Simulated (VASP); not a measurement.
The system is CuTe.

```xyz
4
Lattice="3.1550 0.0000 0.0000 0.0000 4.0920 0.0000 0.0000 0.0000 6.9560" Properties=species:S:1:pos:R:3 pbc="T T T"
Cu    0.0000    2.0460    3.1490
Cu    1.5775    0.0000    3.8070
Te    0.0000    0.0000    1.5394
Te    1.5775    2.0460    5.4166
```

* Program: VASP 6.6.1
* Task: relaxation of cell and atoms
* Functional: PBE
* Dispersion: D3(BJ)
* Potentials or basis: VASP PAW PBE potentials, release 64 (Cu, Te)
* Cutoff: 600 eV
* k mesh: 8 × 8 × 4
* Occupations: gaussian, width 0.03 eV
* Spin: no spin polarisation

At the start: pressure -2.1 GPa; volume 22.45 Å³/atom.

**Question.** Where does the relaxation end?

**Answer.** Over 34 steps the energy falls by 9.4 meV/atom and the volume is 21.31 Å³/atom (-5.1 %); space group Pmmn (No. 59, to 0.05 Å).

The path:
| step | energy change (eV) | largest force (eV/Å) | pressure (GPa) | volume (Å³) |
| --- | --- | --- | --- | --- |
| 1 | 0.0000 | 0.0737 | -2.10 | 89.80 |
| 2 | -0.0203 | 0.3785 | 1.10 | 86.04 |
| 3 | -0.0223 | 0.2900 | 0.29 | 86.91 |
| 4 | -0.0315 | 0.1741 | 0.10 | 86.51 |
| 5 | -0.0340 | 0.0778 | 0.03 | 86.20 |
| 6 | -0.0340 | 0.0710 | 0.05 | 86.17 |
| 7 | -0.0352 | 0.0325 | -0.33 | 86.24 |
| 8 | -0.0353 | 0.0221 | -0.26 | 86.26 |
| 9 | -0.0362 | 0.0499 | 0.07 | 85.77 |
| 10 | -0.0363 | 0.0546 | -0.01 | 85.69 |
| 11 | -0.0364 | 0.0644 | 0.18 | 85.53 |
| 12 | -0.0369 | 0.0466 | 0.18 | 85.40 |
| 13 | -0.0373 | 0.0274 | 0.15 | 85.26 |
| 14 | -0.0371 | 0.0357 | 0.06 | 84.99 |
| 15 | -0.0374 | 0.0197 | 0.05 | 85.18 |
| 16 | -0.0374 | 0.0237 | 0.10 | 85.13 |
| 17 | -0.0374 | 0.0213 | -0.05 | 85.16 |
| 18 | -0.0374 | 0.0230 | 0.15 | 85.14 |
| 19 | -0.0374 | 0.0191 | -0.04 | 85.36 |
| 20 | -0.0374 | 0.0201 | -0.14 | 85.35 |
| 21 | -0.0374 | 0.0209 | -0.13 | 85.29 |
| 22 | -0.0374 | 0.0220 | -0.08 | 85.22 |
| 23 | -0.0374 | 0.0222 | -0.07 | 85.19 |
| 24 | -0.0374 | 0.0227 | -0.06 | 85.17 |
| 25 | -0.0374 | 0.0204 | -0.03 | 85.17 |
| 26 | -0.0375 | 0.0146 | 0.09 | 85.17 |
| 27 | -0.0375 | 0.0153 | 0.06 | 85.17 |
| 28 | -0.0375 | 0.0106 | 0.04 | 85.22 |
| 29 | -0.0375 | 0.0170 | -0.02 | 85.28 |
| 30 | -0.0375 | 0.0154 | -0.14 | 85.27 |
| 31 | -0.0375 | 0.0109 | 0.00 | 85.24 |
| 32 | -0.0375 | 0.0129 | 0.01 | 85.25 |
| 33 | -0.0375 | 0.0139 | -0.03 | 85.26 |
| 34 | -0.0376 | 0.0079 | 0.00 | 85.25 |

Final structure:
```yaml
crystal:
  lattice:
    - [3.08606, 0.00000, 0.00000]
    - [0.00000, 4.00919, 0.00000]
    - [0.00000, 0.00000, 6.89036]
  atoms:
    - { symbol: Cu, position: [0.00000, 0.50000, 0.45382] }
    - { symbol: Cu, position: [0.50000, 0.00000, 0.54618] }
    - { symbol: Te, position: [0.00000, 0.00000, 0.21370] }
    - { symbol: Te, position: [0.50000, 0.50000, 0.78630] }
```

The PBE+D3(BJ) cell relaxation behind this (4 atoms in its input) took 26 min of wall time on one MPI rank of AMD EPYC 9R45 (Zen 5). Command: `mpirun -np 1 vasp_std > vasp.out`. The host was shared with other jobs, which can slow a run.
